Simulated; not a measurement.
The system is Ir.

```
Ir
1.0
     2.75138    0.00000    0.00000
    -1.37569    2.38276    0.00000
     0.00000    0.00000    4.46229
Ir
2
Direct
  0.33333 0.66667 0.25000
  0.66667 0.33333 0.75000
```

This isn't the form of Ir at room conditions, which is fcc.

Base run:

| Quantity | Value |
| --- | --- |
| Program | unnamed code |
| Functional | r2SCAN |
| Potentials or basis | all-electron LAPW, scalar-relativistic |
| Cutoff | 277 eV |
| Density cutoff | 1107 eV |
| Basis error allowed | 0.001 eV/atom |
| k mesh | 11 × 11 × 6 |
| Occupations | fermi-dirac, width 0.05 eV |
| Spin | no spin polarisation |

Its results: pressure -8.5 GPa.

Task: After a change of settings the same cell gave: pressure -12.4 GPa. Which change was it?
A. functional from r2SCAN to LDA
B. functional from r2SCAN to LDA; k mesh from 11 × 11 × 6 to 8 × 8 × 5
C. functional from r2SCAN to PBEsol; potentials or basis from all-electron LAPW, scalar-relativistic to all-electron LAPW, non-relativistic
D. functional from r2SCAN to PBEsol

Result: D.

Not every run made on this cell is shown here.

Timing: 8 timed runs behind this (inputs of 2 atoms) needed 32 to 74 s of wall time each (median 60 s), on one thread of various Arm Neoverse and Intel Xeon processors. The hosts were shared, so the times are rough. The program was a development build.
